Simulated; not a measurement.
EuN: one input, then a changed one

The cell is COD entry 9008631, as deposited and not checked against the literature; nothing was relaxed. The listed cell was then made from it by scaling, straining or moving an atom.

First run: DFT, PBE, PAW with the program's default frozen-core files, scalar-relativistic.

Command: `dft run input.yaml --threads 1 --pin off --max-ram 3072MiB --backend cpu --events-out ev --progress --plain --runs-dir out` The run took 20 s on 1 thread of Arm Neoverse V1, on a shared host.

```yaml
crystal:
  lattice:
    - [0.0, 2.43179, 2.507]
    - [2.43179, 0.0, 2.507]
    - [2.43179, 2.43179, 0.0]
  atoms:
    - { symbol: Eu, position: [0.0, 0.0, 0.0], spin: 7.0 }
    - { symbol: "N", position: [0.5, 0.5, 0.5] }
magnetization:
  spin_polarized: true
kpoints:
  mp_grid: { grid: [11, 11, 11] }
scf:
  occupations: { method: fermi_dirac, width: 0.03 }
hamiltonian:
  xc: pbe
  pseudopotentials: { kind: paw }
output:
  forces: true
  stress: true
  eigenvalues: true
  efg: { contact_densities: true }
  write_density: true
  write_potential: true
  elf: true
  volumetric_format: npy
```

Result: converged; pressure 11.02 GPa; moment 6.00 μB; 13 SCF iterations.

Where the f shell is localised, expect the real compound to differ from this run without U.

Spin–orbit coupling is left out, though it moves levels of the heavy atoms by tenths of an eV or more.

The input is then changed:

```diff
@@ -12,8 +12,10 @@
   mp_grid: { grid: [11, 11, 11] }
 scf:
-  occupations: { method: fermi_dirac, width: 0.03 }
+  occupations: { method: fermi_dirac, width: 0.1 }
+  mixing: { preconditioner: kerker }
 hamiltonian:
   xc: pbe
   pseudopotentials: { kind: paw }
+  dispersion: d3bjatm
 output:
   forces: true
@@ -21,7 +23,3 @@
   eigenvalues: true
   efg: { contact_densities: true }
-  write_density: true
-  write_potential: true
-  elf: true
-  volumetric_format: npy
```

Predict the outcome of the changed run.

It converged; pressure 7.86 GPa; moment 6.00 μB; 12 SCF iterations.

The results part of its log:

```
SCF 1 converged in 12 iterations: F = -9152.999120 eV  dr2 = 8.07e-8
  greatest PAW one-centre occupation: 1.000 electrons in one spin orbital (limit 2), on the Eu atom at site 0 (counted from 0), in its partial waves of l = 0
SCF converged after 12 iterations
Magnetization: 6.0010 μB (14.0005 up, 7.9995 down)
Absolute magnetization: 6.7297 μB (∫|ρ↑−ρ↓|, with the PAW one-centre terms)
Spin contamination: 0.1979 ħ² per cell (⟨S²⟩ above its minimum at these occupations)
Per-site moments (μB) at R_I (Å): [(6.075473296054719, 1.0031133749999999), (-0.3589952842825606, 1.0031133749999999)]
Free energy (F): -9152.999120 eV
Harris-Foulkes:  -9152.999120 eV  (|F-HF|=8.45e-8)
Internal energy: -9152.894358 eV  (E = F + TS)
E sigma→0 (E₀):  -9152.946739 eV
Entropy (-TS):   -0.104762 eV (-52.381 meV/atom)
Fermi energy:    14.662524 eV
--- Per-component energies (eV) ---
  E_band       = 98.410447
  E_kinetic    = 501.716291
  E_local      = -1645.965676  (includes V_loc(G=0)·N_el)
  E_nonlocal   = 482.424129
  E_hartree    = 633.986879
  E_xc         = -247.953818
  E_vxc        = -292.939105  (∫ρ·V_xc dr)
  E_paw        = -6495.808934  (= ΣΔE_a)
  E_vpaw       = -214.811097  (= ΣTr[D̂ρ^β])
  E_aug_tail   = 0.000092  (compensation charges beyond the density's cutoff)
  E_ewald      = -2380.669695
  E_disp       = -0.623625  (pairwise vdW)
  E_smearing   = -0.104762  (= −TS)
  E_closure    = -0.000000  (closes the sum)
  Σ components = -9152.999120   (vs F -9152.999120, Δ=0.00e0)
--- Forces (eV/Å), atoms counted from 1 ---
  atom   1  Eu    -0.00000000     0.00000000     0.00000000
  atom   2  N      0.00000000    -0.00000000    -0.00000000
  max |Σ_I F_I| component: 2.13e-29 eV/Å
--- Stress (GPa, compression-positive) ---
       10.091137       0.000000      -0.000000
        0.000000      10.091137      -0.000000
       -0.000000      -0.000000       3.383658
  P = ⅓ Tr σ = 7.8553 GPa (78.553 kbar)
--- PAW observables at the nuclei: V_zz in 10²¹ V/m², potentials from the cell's mean, atoms counted from 1 ---
  atom   1  Eu V_zz =    +6.411058   η = 0.0000   by run symmetry: allowed
            electrostatic potential = -11500.386096 V   contact ρ = 3677884.389681 e/Å³   contact ρ_s (e/Å³): all electrons +4.898044, valence +60.617917
  atom   2  N  V_zz =    +0.668684   η = 0.0000   by run symmetry: allowed
            electrostatic potential = -524.232257 V   contact ρ = 1416.720378 e/Å³   contact ρ_s (e/Å³): all electrons -0.624082, valence -0.982044
--- Band table (eV; the first three rows and the last of 252) ---
  k-point 0 ↑: bands = ["-25.8976", "-3.9295", "-3.9295", "-3.9188", "2.0275", "13.1521", "13.1923", "13.1923", "13.9740", "14.3030", "14.3180", "14.3180", "16.0227", "16.1899", "16.1899", "17.6578", "17.9661", "17.9661", "18.7969"]
  k-point 1 ↑: bands = ["-25.8859", "-4.0968", "-3.9364", "-3.9342", "2.2237", "13.0219", "13.1292", "13.1529", "13.9780", "14.2815", "14.2902", "14.3151", "15.6129", "15.7743", "15.8453", "17.9365", "18.1546", "18.2112", "19.3305"]
  k-point 2 ↑: bands = ["-25.8543", "-4.5108", "-3.9674", "-3.9548", "2.7102", "12.5493", "12.9973", "13.0274", "13.9946", "14.2245", "14.2268", "14.3159", "14.9594", "15.1482", "15.2167", "18.3768", "18.7458", "18.8398", "20.4723"]
  k-point 125 ↓: bands = ["-22.9328", "-3.2586", "-2.5007", "-2.3370", "1.9650", "13.9122", "13.9297", "14.0571", "15.7945", "18.5771", "18.5954", "18.6727", "18.6802", "18.8321", "19.1698", "19.2523", "23.3621", "23.7647", "24.1546"]
```
